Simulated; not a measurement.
The system is Ti3AlC.

```xyz
5
Lattice="4.1699 0.0000 0.0000 0.0000 4.1699 0.0000 0.0000 0.0000 4.1699" Properties=species:S:1:pos:R:3 pbc="T T T"
Ti    0.0000    2.0850    2.0850
Ti    2.0850    0.0000    2.0850
Ti    2.0850    2.0850    0.0000
Al    0.0000    0.0000    0.0000
C     2.0850    2.0850    2.0850
```

The cell comes from a database or a generator and needn't be the stable form of this composition.

- Program: an electronic-structure code
- Task: single point
- Functional: PBE
- Potentials or basis: built-in PAW
- Cutoff: 420 eV (not typed: the program's choice for these potentials)
- k mesh: 7 × 7 × 7
- Occupations: fermi-dirac, width 0.05 eV
- Spin: no spin polarisation

On this cell: pressure 1.0 GPa; largest force zero by symmetry; band gap on the k mesh none (metal or under the smearing width).

The same run follows on a disturbed copy (atoms moved at random, drawn with an rms of 0.05 Å):

```
CELL_PARAMETERS angstrom
4.16994 0.00000 0.00000
0.00000 4.16994 0.00000
0.00000 0.00000 4.16994
ATOMIC_POSITIONS crystal
Ti 0.00089 0.49444 0.49544
Ti 0.49779 0.99429 0.49271
Ti 0.50207 0.51157 0.99562
Al 0.01229 0.99319 0.98895
C 0.49832 0.50353 0.50411
```

What does the disturbed cell give?

The energy (extrapolated to zero smearing) moves by +12.1 meV/atom; pressure 1.3 GPa; largest force 0.980 eV/Å; band gap on the k mesh none (metal or under the smearing width).

Forces in eV/Å, atoms in the order of the input:
```
Ti  -0.175  0.236 -0.104
Ti   0.207  0.852  0.030
Ti  -0.002 -0.616  0.505
Al  -0.305  0.222  0.206
C    0.274 -0.693 -0.636
```

Stress tensor (GPa, compression positive):
```
 1.22 -0.10  0.02
-0.10  1.40  0.02
 0.02  0.02  1.30
```

Timing: of two timed runs behind this (PBE single point; inputs of 5 atoms), the shorter needed 1.4 s of wall time and the longer 17 s, on 2 threads of Arm Neoverse V2. Launch command: `dft run input.yaml --threads 2 --pin off --max-ram 5120MiB --backend cpu --events-out ev --progress --plain --runs-dir out`. The hosts were shared with other jobs. The program was a development build.
